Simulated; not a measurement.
## WC (Qusongite) under changes of volume

One of the cells (10.376 Å³/atom); the others are scaled copies at fixed shape and fractional positions:

```
W C
1.0
     2.90650    0.00000    0.00000
    -1.45325    2.51710    0.00000
     0.00000    0.00000    2.83660
W C
1 1
Direct
  0.00000 0.00000 0.00000
  0.66667 0.33333 0.50000
```

```yaml
Program: an electronic-structure code
Functional: r2SCAN
Potentials_or_basis: all-electron LAPW, scalar-relativistic
Cutoff: 335 eV (chosen from the basis error)
Basis_error_allowed: 0.001 eV/atom
k_mesh: 10 × 10 × 9
Occupations: fermi-dirac, width 0.05 eV
Spin: no spin polarisation
```

| volume (Å³/atom) | energy over the lowest point (meV/atom) | pressure (GPa) |
| --- | --- | --- |
| 9.754 | 58.90 | 30.4 |
| 9.961 | 26.58 | 19.7 |
| 10.169 | 7.37 | 10.1 |
| 10.376 | 0.00 | 1.5 |
| 10.584 | 3.28 | -6.3 |
| 10.791 | ? | ? |
| 10.999 | 37.64 | -19.7 |

**Question.** What does the run at 10.791 Å³/atom give?

**Answer.** Energy over the lowest point 16.15 meV/atom; pressure -13.4 GPa.

Worked out: A Birch-Murnaghan fit of order 3 (a polynomial in V^(-2/3)) to the other rows has its minimum at 10.41 Å³/atom with B0 = V·E''(V) = 404 GPa and B' = 4.3 at fixed shape and positions, which overstates the stiffness. It gives 16.11 meV/atom at 10.791 Å³/atom, against the run's 16.15, and -dE/dV = -13.4 GPa, against -13.4.

Energies are extrapolated to zero smearing.

Timing: 7 timed runs behind this (r2SCAN single point; inputs of 2 atoms) took 29 to 31 s of wall time each (median 30 s), on one thread of Arm Neoverse V2. Launch command: `dft run input.yaml --threads 1 --pin off --max-ram 3072MiB --backend cpu --events-out ev --progress --plain --runs-dir out`. The hosts were shared, so the times are rough. The program was a development build.
